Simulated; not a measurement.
A plane-wave DFT run (scalar-relativistic PAW potentials unless the input names others): input and command.

```yaml
crystal:
  lattice:
    - [0.0, 5.5073398843, -5.5073398843]
    - [5.5073398843, 5.5073398843, 0.0]
    - [5.5073398843, 0.0, -5.5073398843]
  atoms:
    - { symbol: Si, position: [0.0, 0.0, 0.5], spin: 0.2 }
    - { symbol: Al, position: [-0.0026096064, 0.5026096064, 0.4973903936] }
    - { symbol: Al, position: [0.5026096064, -0.0026096064, 0.4973903936] }
    - { symbol: Al, position: [0.5026096064, 0.5026096064, 0.4973903936] }
    - { symbol: Al, position: [-0.0026096064, -0.0026096064, 1.0026096064] }
    - { symbol: Al, position: [-0.0026096064, 0.5026096064, 1.0026096064] }
    - { symbol: Al, position: [0.5026096064, -0.0026096064, 1.0026096064] }
    - { symbol: Al, position: [0.5, 0.5, 1.0] }
    - { symbol: P, position: [0.122836436, 0.122836436, 0.1314906921], spin: 0.2 }
    - { symbol: P, position: [0.1256085603, 0.6247971466, 0.1247971466] }
    - { symbol: P, position: [0.6247971466, 0.1256085603, 0.1247971466] }
    - { symbol: P, position: [0.6247971466, 0.6247971466, 0.1247971466] }
    - { symbol: P, position: [0.122836436, 0.122836436, 0.622836436], spin: 0.2 }
    - { symbol: P, position: [0.122836436, 0.6314906921, 0.622836436], spin: 0.2 }
    - { symbol: P, position: [0.6314906921, 0.122836436, 0.622836436], spin: 0.2 }
    - { symbol: P, position: [0.6247971466, 0.6247971466, 0.6256085603] }
  host:
    lattice:
      - [0.0, 2.7536699422, 2.7536699422]
      - [2.7536699422, 0.0, 2.7536699422]
      - [2.7536699422, 2.7536699422, 0.0]
    atoms:
      - { symbol: Al, position: [0.0, 0.0, 0.0] }
      - { symbol: P, position: [0.75, 0.75, 0.75] }
basis:
  ecutwfc: 420
  xc_grid: 2
kpoints:
  mp_grid: { grid: [2, 3, 3], shift: [0.0, 0.0, 0.0] }
hamiltonian:
  xc: pbe
scf:
  occupations: { method: gaussian, width: 0.01 }
  max_iter: 75
output:
  forces: true
  eigenvalues: true
magnetization:
  spin_polarized: true
```

```bash
dft run input.yaml --threads 4 --pin off --max-ram 8192MiB --backend cpu --events-out ev --progress --plain --runs-dir out
```

Abridged log:
```
Basis set: ecut = 420 eV, 6423 PW (Γ), exchange–correlation on 108×108×108 points (8 copies of the dense FFT grid, shifted against one another)
Bands: 49, of which v1, the nominal top of the filled ones, is band 33 counted from 1 (32 counted from 0)
Symmetry: 2 space group operations
k-points: 8 of 18 (time reversal used)
SCF iter   1: F=—  HF=-10454.472327 eV  |F-HF|=—  |Δ(HF+E_count)|=         —  Δρ=2.34e-2 (↑2.20e-2 ↓2.34e-2) dr2=9.16e0  dr2_m=2.24e-2  M=0.111 μB ∫|m|=0.188 μB  β_m=0.30  ethr=3.10e-3  ⟨swp⟩=10.6  Hψ=4743  notcnv=0  defer=17
spin=Collinear: Resta preconditioning applied to the charge; magnetization (m = ρ↑ − ρ↓) channel mixes plain (no charge-response kernel on spin).
SCF iter   2: F=—  HF=-10453.092246 eV  |F-HF|=—  |Δ(HF+E_count)|=    1.38e0  Δρ=1.66e-2 (↑1.56e-2 ↓1.66e-2) dr2=4.24e0  dr2_m=1.27e-2  M=0.060 μB ∫|m|=0.135 μB  β_m=0.30  ethr=3.10e-3  ⟨swp⟩=3.0  Hψ=1506  notcnv=0  defer=145
SCF iter   3: F=—  HF=-10452.082214 eV  |F-HF|=—  |Δ(HF+E_count)|=    1.01e0  Δρ=4.75e-3 (↑4.75e-3 ↓4.71e-3) dr2=2.26e-1  dr2_m=7.13e-3  M=0.024 μB ∫|m|=0.098 μB  β_m=0.30  ethr=3.10e-3  ⟨swp⟩=3.0  Hψ=1349  notcnv=0  defer=145
SCF iter   4: F=—  HF=-10452.067413 eV  |F-HF|=—  |Δ(HF+E_count)|=   1.48e-2  Δρ=1.58e-3 (↑1.55e-3 ↓1.58e-3) dr2=1.58e-2  dr2_m=3.98e-3  M=0.002 μB ∫|m|=0.073 μB  β_m=0.30  ethr=3.48e-4  ⟨swp⟩=2.4  Hψ=1377  notcnv=0  defer=150
SCF iter   5: F=—  HF=-10452.077935 eV  |F-HF|=—  |Δ(HF+E_count)|=   1.05e-2  Δρ=1.04e-3 (↑1.00e-3 ↓1.04e-3) dr2=3.90e-3  dr2_m=2.12e-3  M=0.000 μB ∫|m|=0.056 μB  β_m=0.30  ethr=2.43e-5  ⟨swp⟩=2.8  Hψ=1227  notcnv=0  defer=150
SCF iter   6: F=—  HF=-10452.083662 eV  |F-HF|=—  |Δ(HF+E_count)|=   5.73e-3  Δρ=6.30e-4 (↑6.07e-4 ↓6.30e-4) dr2=3.74e-4  dr2_m=1.12e-3  M=0.000 μB ∫|m|=0.044 μB  β_m=0.30  ethr=6.01e-6  ⟨swp⟩=3.1  Hψ=1370  notcnv=0  defer=150
SCF iter   7: F=—  HF=-10452.084698 eV  |F-HF|=—  |Δ(HF+E_count)|=   1.04e-3  Δρ=4.59e-4 (↑4.43e-4 ↓4.59e-4) dr2=9.29e-5  dr2_m=6.02e-4  M=0.000 μB ∫|m|=0.034 μB  β_m=0.30  ethr=5.76e-7  ⟨swp⟩=2.1  Hψ=1046  notcnv=0  defer=150
Mixer restart at iter 7: flushing history
spin-set hold released at iteration 7 (site moments contracting): the magnetisation degrees of freedom join the quasi-Newton model from the next iteration; the mixer history was flushed
SCF iter   8: F=—  HF=-10452.085098 eV  |F-HF|=—  |Δ(HF+E_count)|=   4.00e-4  Δρ=3.38e-4 (↑3.25e-4 ↓3.38e-4) dr2=4.58e-5  dr2_m=3.25e-4  M=0.000 μB ∫|m|=0.026 μB  β_m=0.65  ethr=1.43e-7  ⟨swp⟩=2.5  Hψ=1184  notcnv=0  defer=150
SCF iter   9: F=—  HF=-10452.085638 eV  |F-HF|=—  |Δ(HF+E_count)|=   5.40e-4  Δρ=2.43e-5 (↑2.41e-5 ↓2.43e-5) dr2=7.55e-7  dr2_m=1.65e-6  M= 0.000 μB ∫|m|=0.004 μB  β_m=0.78  ethr=7.05e-8  ⟨swp⟩=3.5  Hψ=1539  notcnv=0  defer=150
SCF iter  10: F=—  HF=-10452.085468 eV  |F-HF|=—  |Δ(HF+E_count)|=   1.70e-4  Δρ=8.18e-6 (↑7.94e-6 ↓8.18e-6) dr2=1.33e-7  dr2_m=1.78e-7  M= 0.000 μB ∫|m|=0.001 μB  β_m=0.89  ethr=1.54e-10  ⟨swp⟩=17.7  Hψ=5490  notcnv=0
SCF iter  11: F=—  HF=-10452.085469 eV  |F-HF|=—  |Δ(HF+E_count)|=   8.91e-7  Δρ=8.94e-7 (↑8.94e-7 ↓8.18e-7) dr2=7.52e-9  dr2_m=1.19e-9  M= 0.000 μB ∫|m|=0.000 μB  β_m=0.94  ethr=1.54e-10  ⟨swp⟩=5.9  Hψ=3259  notcnv=0
SCF iter  12: F=-10452.085469 eV  HF=-10452.085469 eV  |F-HF|=2.96e-10  |Δ(HF+E_count)|=   6.95e-9  Δρ=2.34e-7 (↑2.21e-7 ↓2.34e-7) dr2=9.11e-10  dr2_m=6.09e-11  M= 0.000 μB ∫|m|=0.000 μB  ethr=1.16e-11  ⟨swp⟩=3.9  Hψ=2092  notcnv=0
SCF 1 converged in 12 iterations: F = -10452.085469 eV  dr2 = 9.11e-10
WARN: the starting moments were not kept: the SCF closed with an absolute magnetisation of 1.9e-5 μB, where they sum to 1 μB in size (5 sites). That is at most 0.1 of that sum. Measured as dr2_m measures the in/out step, that magnetisation stands 8.1e-12 eV from none, at or under the dr2_threshold of 1.0e-7 eV: it is no larger than a step whose dr2_m would equal this threshold. The system may hold no moment; this SCF shows only that its start led to no more than that. To try another start: raise the starting moments (crystal.atoms[].spin, magnetization.per_species, magnetization.initial_magnet ...
SCF converged after 12 iterations
Magnetization:  0.0000 μB (32.5000 up, 32.5000 down)
Absolute magnetization: 0.0000 μB (∫|ρ↑−ρ↓|, with the PAW one-centre terms)
Spin contamination: 0.0000 ħ² per cell (⟨S²⟩ above its minimum at these occupations)
Per-site moments (μB) at R_I (Å): [(-2.30199257e-6, 0.96668206), (-8.99552315e-8, 0.97745916), (-3.23301752e-8, 0.97745916), (-1.31340617e-7, 0.97745916), (-8.99552315e-8, 0.97745916), (-1.11581289e-7, 0.97745916), (-1.31340617e-7, 0.97745916), (-1.77184587e-7, 0.98211221), (-2.28449757e-7, 0.96668206), (4.24149300e-7, 0.97745916), (3.90068786e-7, 0.97745916), (5.23224963e-7, 0.97745916), (-2.15552080e-7, 0.96668206), (-2.28449757e-7, 0.96668206), (-2.64775512e-7, 0.96668206), (3.90068786e-7, 0.97745916)]
Free energy (F): -10452.085469 eV
Harris-Foulkes:  -10452.085469 eV  (|F-HF|=2.96e-10)
Internal energy: -10452.085469 eV  (E = F + TS)
E sigma→0 (E₀):  -10452.085469 eV
Fermi energy:    6.712956 eV
--- Forces (eV/Å), atoms counted from 1 ---
  atom   1  Si     0.19418565     0.08009003    -0.08009003
  atom   2  Al    -0.04378298    -0.00024173    -0.21891861
  atom   3  Al     0.28939201    -0.01247646     0.01247646
  atom   4  Al    -0.05240745    -0.14042086     0.03296504
  atom   5  Al    -0.04378298     0.21891861     0.00024173
  atom   6  Al    -0.06884742    -0.02101999     0.02101999
  atom   7  Al    -0.05240745    -0.03296504     0.14042086
  atom   8  Al     0.03373419     0.00524783    -0.00524783
  atom   9  P     -0.11581235    -0.02628903     0.06042382
  atom  10  P     -0.00516357    -0.00012815     0.00012815
  atom  11  P     -0.00095234     0.00439689     0.00234417
  atom  12  P     -0.00714135     0.00022562    -0.00022562
  atom  13  P      0.03156572     0.08460578    -0.08460578
  atom  14  P     -0.11581235    -0.06042382     0.02628903
  atom  15  P     -0.04181517    -0.09717554     0.09717554
  atom  16  P     -0.00095234    -0.00234417    -0.00439689
```

**Question.** Find the fault.

**Answer.** The fault is a mesh that breaks the symmetry (kpoints.mp_grid.grid: [2, 2, 2] → [2, 3, 3], the first being the value of the sound run). Setting it back cures it. The log, from which this was withheld above, says: «Warning: crystal.symmetry: narrowed to the stabiliser of the k-point mesh — unitary ops 24 → 2; excluded 22 operations that carry a point of the 2×3×3 mesh (shift [0, 0, 0]) off the mesh (the run samples exactly the mesh kpoints.mp_grid names, as under crystal.symmetry.detect: false, and its converged state has the mesh's symmetry, not the crystal's; ε∞ …» The run converged all the same, with an energy at zero smearing 28.49 meV/atom below the reference's, largest force 0.290 eV/Å, gap on the mesh 0.08 eV, so convergence alone doesn't show that an input is right. A reference run on usual settings, whose relaxation ended at this geometry, converged, and the end of its own relaxation has largest force 0.007 eV/Å, gap on the mesh 0.27 eV.

Time: 10 s on 4 threads of Arm Neoverse V1, with other jobs on the host, peak memory 0.8 GiB.